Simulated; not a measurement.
# Ge2Mo under changes of volume

One of the cells (15.041 Å³/atom); the others are scaled copies at fixed shape and fractional positions:

```
CELL_PARAMETERS angstrom
-1.66010 1.66010 4.09319
1.66010 -1.66010 4.09319
1.66010 1.66010 -4.09319
ATOMIC_POSITIONS crystal
Mo 0.00000 0.00000 0.00000
Ge 0.33833 0.33833 0.00000
Ge 0.66167 0.66167 0.00000
```

The cell comes from a database or a generator and needn't be the stable form of this composition.

```yaml
Program: an electronic-structure code
Functional: PBEsol
Potentials_or_basis: all-electron LAPW, scalar-relativistic
Cutoff: 239 eV (chosen from the basis error)
Basis_error_allowed: 0.002 eV/atom
k_mesh: 11 × 11 × 11
Occupations: fermi-dirac, width 0.05 eV
Spin: no spin polarisation
```

```tsv
volume (Å³/atom)	energy over the lowest point (meV/atom)	pressure (GPa)	largest force (eV/Å)
14.138	20.66	10.1	0.259
14.439	6.27	5.5	0.188
14.740	0.00	1.4	0.123
15.041	0.98	-2.3	0.062
15.341	?	?	?
15.642	21.56	-8.4	0.049
15.943	39.84	-10.9	0.099
```

What does the run at 15.341 Å³/atom give?

Energy over the lowest point 8.40 meV/atom; pressure -5.5 GPa; largest force 0.004 eV/Å.

Worked out: A Birch-Murnaghan fit of order 3 (a polynomial in V^(-2/3)) to the other rows has its minimum at 14.85 Å³/atom with B0 = V·E''(V) = 182 GPa and B' = 4.7 at fixed shape and positions, which overstates the stiffness. It gives 8.39 meV/atom at 15.341 Å³/atom, against the run's 8.40, and -dE/dV = -5.5 GPa, against -5.5.

Energies are extrapolated to zero smearing.

The runs don't all hold the same shells in valence.

Cost: 7 timed runs behind this (PBEsol single point; inputs of 3 atoms) took 27 to 30 s of wall time each (median 30 s), on 2 threads of Arm Neoverse V2. Launch command: `dft run input.yaml --threads 2 --pin off --max-ram 6144MiB --backend cpu --events-out ev --progress --plain --runs-dir out`. The hosts were shared, and the program was a development build.
